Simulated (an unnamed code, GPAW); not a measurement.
## A script for Na$_{2}$Te (GLLB-SC)

These are simulated results from GPAW 26.7.0, not measurements. The cell began as a measured structure and was relaxed with r2SCAN in plane waves (unnamed code). All runs are without spin polarisation.

The symmetry is Fm-3m (No. 225, cubic); conventional cell a = 7.278 Å, 32.13 Å³ an atom. Na has 4 Te at 3.15 Å; Te has 8 Na at 3.15 Å.

GLLB-SC is a model potential. Its fundamental gap is the Kohn-Sham gap plus a derivative discontinuity, which the script evaluates at the band edges among the listed k points. Its total energy isn't variational and serves nothing here.

Input script:

```python
import json
from ase import Atoms
from gpaw import GPAW, PW, FermiDirac

atoms = Atoms(['Na', 'Na', 'Te'],
              cell=[[-0.0, 3.639076, 3.639076], [3.639076, 0.0, 3.639076], [3.639076, 3.639076, -0.0]],
              scaled_positions=[[0.25, 0.25, 0.25], [0.75, 0.75, 0.75], [0.0, -0.0, -0.0]],
              pbc=True)
calc = GPAW(mode=PW(400), xc='GLLBSC', kpts={'size': (4, 4, 4), 'gamma': True},
            occupations=FermiDirac(0.02), maxiter=100, legacy_gpaw=True, txt='gpaw.txt')
atoms.calc = calc
res = {'energy': atoms.get_potential_energy(force_consistent=True)}
res['electrons'] = calc.get_number_of_electrons()
res['k'] = calc.get_ibz_k_points().tolist()
res['levels'] = [calc.get_eigenvalues(kpt=i).tolist() for i in range(len(res['k']))]
points = [[0.0, 0.0, 0.0], [0.5, 0.0, 0.5], [0.625, 0.25, 0.625], [0.375, 0.375, 0.75], [0.5, 0.5, 0.5], [0.5, 0.25, 0.75]]
bands = calc.fixed_density(kpts=points, symmetry='off', nbands=round(res['electrons']) // 2 + 6, convergence={'bands': -2}, txt='bands.txt')
res['points'] = [bands.get_eigenvalues(kpt=i).tolist() for i in range(len(points))]
homo, lumo = bands.get_homo_lumo()
potential = calc.hamiltonian.xc.response.calculate_discontinuity_potential(homo, lumo)
res['discontinuity'] = bands.hamiltonian.xc.response.calculate_discontinuity(potential)
json.dump(res, open('results.json', 'w'))
print('free energy (eV):', round(res['energy'], 5))
```

Command: `python run.py`.

The log gpaw.txt, trimmed of paths, versions and times, then the last line on the terminal. An iter line gives the energy in eV and the logarithms of the changes of orbitals (plane waves alone) and density (c: converged):

```
___ ___ ___ _ _ _
 |   |   |_  | | | |

 | | | | | . | | | |

 |__ |  _|___|_____|  26.7.0
 |___|_|

Input parameters:
  kpts: {gamma: True,
         size: (4, 4, 4)}
  maxiter: 100
  mode: {ecut: 400.0,
         name: pw}
  occupations: {fixmagmom: False,
                name: fermi-dirac,
                width: 0.02}
  xc: GLLBSC

System changes: positions, numbers, cell, pbc, initial_charges, initial_magmoms

Initialize ...

species:
  Na:
    name:    Sodium
    Z:       11.0
    valence: 7
    core:    4
    charge:  0.0  # [|e|]
    compensation charges:
      type: gauss
      rc: 0.37  # [Å]
      lmax: 2
    cutoffs:
      filter: 2.17  # [Å]
      core: 2.51  # [Å]
    projectors
    | kind |    occ | energy [eV] | rcut [Å] |

    |------|--------|-------------|----------|

    |   3s |  1.000 |      -3.912 |    1.201 |

    |   2p |  6.000 |     -30.109 |    1.217 |

    |   3p |  0.000 |      -2.230 |    1.217 |

    |    s |        |      23.299 |    1.201 |

    |    d |        |       0.000 |    1.238 |

    Using partial waves for Na as LCAO basis

  Te:
    name:    Tellurium
    Z:       52.0
    valence: 6
    core:    46
    charge:  0.0  # [|e|]
    compensation charges:
      type: gauss
      rc: 0.36  # [Å]
      lmax: 2
    cutoffs:
      filter: 2.09  # [Å]
      core: 3.17  # [Å]
    projectors
    | kind |    occ | energy [eV] | rcut [Å] |

    |------|--------|-------------|----------|

    |   5s |  2.000 |     -17.259 |    1.180 |

    |   5p |  4.000 |      -8.515 |    1.196 |

    |    s |        |       9.952 |    1.180 |

    |    p |        |      18.697 |    1.196 |

    |    d |        |       0.000 |    1.238 |

    Using partial waves for Te as LCAO basis

Reference energy: -193526.360533  # eV

Spin-paired calculation

Convergence criteria:
 Maximum [total energy] change in last 3 cyles: 0.0005 eV / valence electron
 Maximum integral of absolute [dens]ity change: 0.0001 electrons / valence electron
 Maximum integral of absolute [eigenst]ate change: 4e-08 eV^2 / valence electron
 Maximum number of scf [iter]ations: 100
 (Square brackets indicate name in SCF output, whereas a 'c' in
 the SCF output indicates the quantity has converged.)

Symmetries present (total): 48

  ( 1  0  0)  ( 1  0  0)  ( 1  0  0)  ( 1  0  0)  ( 1  0 -1)  ( 1  0 -1)
  ( 1  0 -1)  ( 1 -1  0)  ( 0  1  0)  ( 0  0  1)  ( 1  0  0)  ( 1 -1  0)
  ( 1 -1  0)  ( 1  0 -1)  ( 0  0  1)  ( 0  1  0)  ( 1 -1  0)  ( 1  0  0)

  ( 1  0 -1)  ( 1  0 -1)  ( 1 -1  0)  ( 1 -1  0)  ( 1 -1  0)  ( 1 -1  0)
  ( 0  1 -1)  ( 0  0 -1)  ( 1  0  0)  ( 1  0 -1)  ( 0 -1  1)  ( 0 -1  0)
  ( 0  0 -1)  ( 0  1 -1)  ( 1  0 -1)  ( 1  0  0)  ( 0 -1  0)  ( 0 -1  1)

  ( 0  1  0)  ( 0  1  0)  ( 0  1  0)  ( 0  1  0)  ( 0  1 -1)  ( 0  1 -1)
  ( 1  0  0)  ( 0  1 -1)  ( 0  0  1)  (-1  1  0)  ( 1  0 -1)  ( 0  1  0)
  ( 0  0  1)  (-1  1  0)  ( 1  0  0)  ( 0  1 -1)  ( 0  0 -1)  (-1  1  0)

  ( 0  1 -1)  ( 0  1 -1)  ( 0  0  1)  ( 0  0  1)  ( 0  0  1)  ( 0  0  1)
  ( 0  0 -1)  (-1  1  0)  ( 1  0  0)  ( 0  1  0)  ( 0 -1  1)  (-1  0  1)
  ( 1  0 -1)  ( 0  1  0)  ( 0  1  0)  ( 1  0  0)  (-1  0  1)  ( 0 -1  1)

  ( 0  0 -1)  ( 0  0 -1)  ( 0  0 -1)  ( 0  0 -1)  ( 0 -1  1)  ( 0 -1  1)
[... 7 lines left out ...]
  (-1  1  0)  (-1  1  0)  (-1  1  0)  (-1  1  0)  (-1  0  1)  (-1  0  1)
  ( 0  1  0)  ( 0  1 -1)  (-1  0  1)  (-1  0  0)  ( 0  0  1)  ( 0 -1  1)
  ( 0  1 -1)  ( 0  1  0)  (-1  0  0)  (-1  0  1)  ( 0 -1  1)  ( 0  0  1)

  (-1  0  1)  (-1  0  1)  (-1  0  0)  (-1  0  0)  (-1  0  0)  (-1  0  0)
  (-1  1  0)  (-1  0  0)  ( 0  0 -1)  ( 0 -1  0)  (-1  1  0)  (-1  0  1)
  (-1  0  0)  (-1  1  0)  ( 0 -1  0)  ( 0  0 -1)  (-1  0  1)  (-1  1  0)

64 k-points: 4 x 4 x 4 Monkhorst-Pack grid + [1/8,1/8,1/8]
8 k-points in the irreducible part of the Brillouin zone
       k-points in crystal coordinates                weights
   0:     0.00000000    0.00000000    0.00000000          1/64
   1:     0.25000000    0.25000000    0.00000000          6/64
   2:     0.25000000    0.25000000    0.25000000          8/64
   3:     0.50000000    0.25000000   -0.25000000          6/64
   4:     0.50000000    0.25000000    0.25000000         12/64
   5:     0.50000000    0.50000000    0.00000000          3/64
   6:     0.50000000    0.50000000    0.25000000         24/64
   7:     0.50000000    0.50000000    0.50000000          4/64

Wave functions: Plane wave expansion
  Cutoff energy: 400.000 eV
  Number of coefficients (min, max): 1724, 1807
  Pulay-stress correction: 0.000000 eV/Ang^3 (de/decut=0.000000)
  Using FFTW library
  ScaLapack parameters: grid=1x1, blocksize=None
  Wavefunction extrapolation:
    Improved wavefunction reuse through dual PAW basis

Occupation numbers: Fermi-Dirac:
  width: 0.0200  # eV

Eigensolver
   Davidson(niter=2)

Densities:
  Coarse grid: 24*24*24 grid
  Fine grid: 48*48*48 grid
  Total Charge: 0.000000

Density mixing:
  Method: separate
  Backend: msr1
  Linear mixing parameter: 0.05
  old densities: 10
  Width of damping distribution: 1.1
  Damping of long wavelength oscillations: 20

Hamiltonian:
  XC and Coulomb potentials evaluated on a 48*48*48 grid
  Using the GLLBSC Exchange-Correlation functional
  External potential:
    NoExternalPotential

XC parameters: GLLBSC functional being used consists of
  -----------------------------------------------------------------------
  | Weight | Module     | Description                                   |

  -----------------------------------------------------------------------
  |  1.000 | SCREENING  | GGA_X_PBE_SOL with 2 nearest neighbor stencil |

  |  1.000 | RESPONSE   | eps=0.0500 eV                                 |

  |  1.000 | XC         | GGA_C_PBE_SOL with 2 nearest neighbor stencil |

  -----------------------------------------------------------------------

Total number of cores used: 1

Number of atoms: 3
Number of atomic orbitals: 18
Number of bands in calculation: 16
Number of valence electrons: 20
Bands to converge: occupied

... initialized

Initializing position-dependent things.

Density initialized from atomic densities
Creating initial wave functions:
  16 bands from LCAO basis set
Positions:
   0 Na     1.819538    1.819538    1.819538    ( 0.0000,  0.0000,  0.0000)
   1 Na     5.458614    5.458614    5.458614    ( 0.0000,  0.0000,  0.0000)
   2 Te     0.000000    0.000000    0.000000    ( 0.0000,  0.0000,  0.0000)

Unit cell:
           periodic     x           y           z      points  spacing
  1. axis:    yes   -0.000000    3.639076    3.639076    24     0.1751
  2. axis:    yes    3.639076    0.000000    3.639076    24     0.1751
  3. axis:    yes    3.639076    3.639076   -0.000000    24     0.1751

  Lengths:   5.146431   5.146431   5.146431
  Angles:   60.000000  60.000000  60.000000

Effective grid spacing dv^(1/3) = 0.1910

iter:   1    -9.921167
iter:   2   -10.334049   -1.31  -1.27
iter:   3   -10.211184   -2.16  -1.17
iter:   4    -9.607006   -1.97  -1.22
iter:   5    -9.332579   -2.30  -1.68
iter:   6    -9.205839   -2.80  -1.85
iter:   7    -9.219286   -3.31  -1.74
iter:   8    -9.411917   -3.48  -1.69
iter:   9    -9.372428   -4.30  -1.64
iter:  10    -9.276306   -4.28  -1.67
iter:  11    -9.326374   -4.50  -1.74
iter:  12    -9.231683   -3.10  -1.71
iter:  13    -9.158781   -4.53  -1.99
iter:  14    -9.194095   -4.73  -2.03
iter:  15    -9.281226   -3.91  -2.06
iter:  16    -9.375644   -4.15  -2.44
iter:  17    -9.391485   -4.92  -2.84
iter:  18    -9.393437   -5.64  -3.67
iter:  19    -9.395421c  -6.06  -4.18c
iter:  20    -9.394422c  -6.55  -4.37c
iter:  21    -9.394735c  -7.18  -4.76c
iter:  22    -9.395019c  -7.66c -5.09c

Converged after 22 iterations.

Energy contributions relative to reference atoms: (reference = -193526.360533)

Kinetic:        +23.582284
Potential:      -20.610803
External:        +0.000000
XC:             -11.641918
Entropy (-ST):   -0.000000
Local:           -0.724581
SIC:             +0.000000
--------------------------
Free energy:     -9.395019
Extrapolated:    -9.395019

GLLBSC response reference energy: -0.79688 eV (from HOMO)

Showing only first 2 kpts
 Kpt  Band  Eigenvalues  Occupancy
  0     8     -0.79697    2.00000
  0     9     -0.79697    2.00000
  0    10      2.07786    0.00000
  0    11      5.40746    0.00000

  1     8     -1.09342    2.00000
  1     9     -1.09342    2.00000
  1    10      3.27486    0.00000
  1    11      4.64163    0.00000

Fermi level: -0.09605

Gap: 2.875 eV
Transition (v -> c):
  (s=0, k=0, n=9, [0.00, 0.00, 0.00]) -> (s=0, k=0, n=10, [0.00, 0.00, 0.00])
No difference between direct/indirect transitions

free energy (eV): -9.39502
```

The gap in the log is over the mesh alone; results.json adds the listed points. GLLB-SC gives a gap of 4.51 eV (2.875 eV Kohn-Sham over the listed points plus 1.638 eV discontinuity). On the same cell, plane-wave PBE (unnamed code, 6×6×6 k points and the special points) gives a gap of 2.09 eV and r2SCAN a gap of 2.67 eV; on shared hosts these took about 2 and 5.4 core-seconds on the 3-atom cell. Spin-orbit coupling, left out in all these runs, can cut or reorder the gap by tenths of an eV, up to about 1 eV with Pb or Bi.

Spin-orbit coupling is left out, which matters wherever the heavy atoms make up the band edges.
